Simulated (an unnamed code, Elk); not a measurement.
Files that Elk wrote for HfPt, in atomic units. Level of theory: DFT, PBE, all-electron APW+lo, Dirac cores, scalar-relativistic bands (Elk 11.2.3 with local patches).

```
CELL_PARAMETERS angstrom
3.23000 0.00000 0.00000
0.00000 3.23000 0.00000
0.00000 0.00000 3.23000
ATOMIC_POSITIONS crystal
Hf 0.00000 0.00000 0.00000
Pt 0.50000 0.50000 0.50000
```

The geometry is COD entry 1522741, unchecked; take it as a test cell.

Numerical set-up: a Γ-centred 9×9×9 k mesh, Fermi–Dirac smearing of 0.0544 eV, R·Kmax = 8 on the mean sphere radius, lmax = 10, no spin polarisation; the unnamed code's LAPW agrees with Elk's plain run of this crystal in finding no gap (where the two part, Elk's levels and gaps are left out).

EVALCORE.OUT

```
Species :    1 (Hf), atom :    1
 n =  1, l =  0, k =  1 :   -2395.478561    
 n =  2, l =  0, k =  1 :   -408.8697197    
 n =  2, l =  1, k =  1 :   -390.4350553    
 n =  2, l =  1, k =  2 :   -346.6302834    
 n =  3, l =  0, k =  1 :   -92.65580437    
 n =  3, l =  1, k =  1 :   -84.49172648    
 n =  3, l =  1, k =  2 :   -75.10356971    
 n =  3, l =  2, k =  2 :   -61.30260966    
 n =  3, l =  2, k =  3 :   -59.25529425    
 n =  4, l =  0, k =  1 :   -18.14452062    
 n =  4, l =  1, k =  1 :   -14.80068965    
 n =  4, l =  1, k =  2 :   -12.65241898    
 n =  4, l =  2, k =  2 :   -7.161570384    
 n =  4, l =  2, k =  3 :   -6.768169114    
Species :    2 (Pt), atom :    1
 n =  1, l =  0, k =  1 :   -2877.482027    
 n =  2, l =  0, k =  1 :   -504.6422828    
 n =  2, l =  1, k =  1 :   -483.5735380    
 n =  2, l =  1, k =  2 :   -420.0236702    
 n =  3, l =  0, k =  1 :   -118.0945765    
 n =  3, l =  1, k =  1 :   -108.6548084    
 n =  3, l =  1, k =  2 :   -94.68356454    
 n =  3, l =  2, k =  2 :   -78.99896015    
 n =  3, l =  2, k =  3 :   -75.98814427    
 n =  4, l =  0, k =  1 :   -24.92737014    
 n =  4, l =  1, k =  1 :   -20.92442877    
 n =  4, l =  1, k =  2 :   -17.59701753    
 n =  4, l =  2, k =  2 :   -11.04980826    
 n =  4, l =  2, k =  3 :   -10.43106589    
 n =  5, l =  0, k =  1 :   -3.153374200
```

LINENGY.OUT

```
Species : 1 (Hf), atom : 1
 APW functions :
  l = 0, energy derivative = 0 :   0.1500000000    
  l = 1, energy derivative = 0 :   0.1500000000    
  l = 2, energy derivative = 0 :   0.1500000000    
  l = 3, energy derivative = 0 :   0.1500000000    
  l = 4, energy derivative = 0 :   0.1500000000    
  l = 5, energy derivative = 0 :   0.1500000000    
  l = 6, energy derivative = 0 :   0.1500000000    
  l = 7, energy derivative = 0 :   0.1500000000    
  l = 8, energy derivative = 0 :   0.1500000000    
  l = 9, energy derivative = 0 :   0.1500000000    
  l = 10, energy derivative = 0 :   0.1500000000    
 local-orbital functions :
  l.o. = 1, l = 0, energy derivative = 0 :   0.1500000000    
  l.o. = 1, l = 0, energy derivative = 1 :   0.1500000000    
  l.o. = 2, l = 1, energy derivative = 0 :   0.1500000000    
  l.o. = 2, l = 1, energy derivative = 1 :   0.1500000000    
  l.o. = 3, l = 2, energy derivative = 0 :   0.1500000000    
  l.o. = 3, l = 2, energy derivative = 1 :   0.1500000000    
  l.o. = 4, l = 3, energy derivative = 0 :   0.1500000000    
  l.o. = 4, l = 3, energy derivative = 1 :   0.1500000000    
  l.o. = 5, l = 3, energy derivative = 0 :   0.1500000000    
  l.o. = 5, l = 3, energy derivative = 0 :   0.3860369965E-01
  l.o. = 6, l = 0, energy derivative = 0 :   0.1500000000    
  l.o. = 6, l = 0, energy derivative = 0 :   -1.801875843    
  l.o. = 7, l = 1, energy derivative = 0 :   0.1500000000    
  l.o. = 7, l = 1, energy derivative = 0 :  -0.6369356948    
  l.o. = 8, l = 3, energy derivative = 0 :   0.1500000000    
  l.o. = 8, l = 3, energy derivative = 1 :   0.1500000000    
  l.o. = 8, l = 3, energy derivative = 2 :   0.1500000000    
Species : 2 (Pt), atom : 1
 APW functions :
  l = 0, energy derivative = 0 :   0.1500000000    
  l = 1, energy derivative = 0 :   0.1500000000    
  l = 2, energy derivative = 0 :   0.1500000000    
  l = 3, energy derivative = 0 :   0.1500000000    
  l = 4, energy derivative = 0 :   0.1500000000    
  l = 5, energy derivative = 0 :   0.1500000000    
  l = 6, energy derivative = 0 :   0.1500000000    
  l = 7, energy derivative = 0 :   0.1500000000    
  l = 8, energy derivative = 0 :   0.1500000000    
  l = 9, energy derivative = 0 :   0.1500000000    
  l = 10, energy derivative = 0 :   0.1500000000    
 local-orbital functions :
  l.o. = 1, l = 0, energy derivative = 0 :   0.1500000000    
  l.o. = 1, l = 0, energy derivative = 1 :   0.1500000000    
  l.o. = 2, l = 1, energy derivative = 0 :   0.1500000000    
  l.o. = 2, l = 1, energy derivative = 1 :   0.1500000000    
  l.o. = 3, l = 2, energy derivative = 0 :   0.1500000000    
  l.o. = 3, l = 2, energy derivative = 1 :   0.1500000000    
  l.o. = 4, l = 3, energy derivative = 0 :   0.1500000000    
  l.o. = 4, l = 3, energy derivative = 1 :   0.1500000000    
  l.o. = 5, l = 3, energy derivative = 0 :   0.1500000000    
  l.o. = 5, l = 3, energy derivative = 0 :   -1.994951059    
  l.o. = 6, l = 1, energy derivative = 0 :   0.1500000000    
  l.o. = 6, l = 1, energy derivative = 0 :   -1.468240862    
  l.o. = 7, l = 2, energy derivative = 0 :   0.1500000000    
  l.o. = 7, l = 2, energy derivative = 0 :   0.4381602271    
  l.o. = 8, l = 3, energy derivative = 0 :   0.1500000000    
  l.o. = 8, l = 3, energy derivative = 1 :   0.1500000000    
  l.o. = 8, l = 3, energy derivative = 2 :   0.1500000000
```

(1) The reference level, the Fermi level, lies at 0.49101 Ha. How far below it, in eV, is the 4p1/2 level of the first atom?

Answers

(1) 416.11 eV.

Wall time with 2 atoms in the input: unnamed code, 25 s on one thread of Intel Xeon 6975P-C (Granite Rapids). Time covers all that its run computed. The hosts were shared, so the times are rough. The unnamed code was a development build.
